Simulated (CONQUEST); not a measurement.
Runs of CONQUEST 1.3 on KBr. Symmetry: Fm-3m, No. 225, cubic system. The conventional cell has a = 6.600 Å, b = 6.600 Å, c = 6.600 Å, α = 90.00°, β = 90.00°, γ = 90.00°. Br (site symmetry m-3m) is surrounded by 6 K at 3.30 Å. K (site symmetry m-3m) has 6 Br at 3.30 Å as nearest neighbours. 

```csv
task,level,potentials or basis,spin,cell,k mesh,smearing,optimiser,max steps of the ions,other keys,gap on the mesh (eV),pressure (GPa),moment (μB),largest force (eV/Å)
single point,B86bPBE,"PseudoDojo NC PBE, DZP, grid cutoff 100 Ha","collinear, ferrimagnetic start",as given,4 × 4 × 3,methfessel-paxton of order 1 0.05 eV,-,-,-,4.56,(b),0.00,-
single point,PBE+D2,"PseudoDojo NC PBE, DZP, grid cutoff 80 Ha",off,volume scaled by 0.88,6 × 6 × 4,fermi-dirac 0.027 eV,-,-,SC.AbsResidual = T; General.NeutralAtomProjector = T,5.34,4.3,-,-
single point,PBE,"PseudoDojo NC PBE, DZP, grid cutoff 120 Ha",off,as given,6 × 6 × 4,fermi-dirac 0.05 eV,-,-,-,4.54,0.7,-,-
relaxation of the atoms,revPBE,"PseudoDojo NC LDA, DZP, grid cutoff 120 Ha",off,"atoms relaxed from: atoms moved at random, drawn with an rms of 0.02 Å",4 × 4 × 3,fermi-dirac 0.05 eV,sqnm,30,-,4.83,1.7,-,0.04
single point,PBE,"PseudoDojo NC PBE, DZP, grid cutoff 120 Ha",off,"atoms moved at random, drawn with an rms of 0.05 Å",6 × 6 × 4,fermi-dirac 0.05 eV,-,-,-,4.54,0.7,-,0.06
density of states,LDA-VWN,"PseudoDojo NC LDA, DZP, grid cutoff 100 Ha",off,volume scaled by 0.8,5 × 5 × 3,fermi-dirac 0.027 eV,-,-,-,4.90,-,-,-
band structure,B86bPBE,"PseudoDojo NC PBE, DZP, grid cutoff 100 Ha","collinear, ferrimagnetic start",as given,4 × 4 × 3,methfessel-paxton of order 1 0.05 eV,-,-,-,-,-,0.00,-
single point,LDA-VWN,"PseudoDojo NC LDA, DZP, grid cutoff 120 Ha","collinear, antiferromagnetic start",as given,5 × 5 × 4,fermi-dirac 0.1 eV,-,-,-,4.16,(a),0.00,-
single point,PBE+D2,"PseudoDojo NC PBE, SZP, grid cutoff 250 Ha",off,"atoms moved at random, drawn with an rms of 0.02 Å",4 × 4 × 3,fermi-dirac 0.05 eV,-,-,SC.KerkerPreCondition = T; SC.WaveDependentMetric = T,4.69,0.3,-,0.08
```

Task: Estimate the missing entries.

Result: (a) -1.6; (b) 0.9.

Caveats: the basis of atomic orbitals isn't converged, which shifts pressures, moduli and gaps; an odd mesh through Γ misses points on the zone boundary, where band edges often lie (some runs); the box holds several primitive cells, so bands are folded and the points are those of the box's own zone (some runs); the potentials were made for another functional, which shifts forces and pressure (some runs); the run breaks the cell's symmetry a little (some runs); the relaxation stopped at its first step, so nothing moved (some runs); the atomic basis is small (some runs).

A k mesh can miss the band edges, and the runs leave out spin-orbit coupling on Br.

Cost: 9 timed runs behind this (1 unconverged or failed) lasted 18 s to 2.1 min of wall time each (median 83 s), on one thread of Intel Xeon Platinum 8375C (Ice Lake). Of these: B86bPBE band structure, 18 s; B86bPBE single point, 78 s; PBE single point (2 runs), 83 to 93 s each; PBE+D2 single point (2 runs), 84 s to 2.1 min each; LDA-VWN single point, 1.8 min. Launch command of the longest: `Conquest`. This isn't a like-for-like benchmark. The hosts were shared with other jobs, which can slow a run.
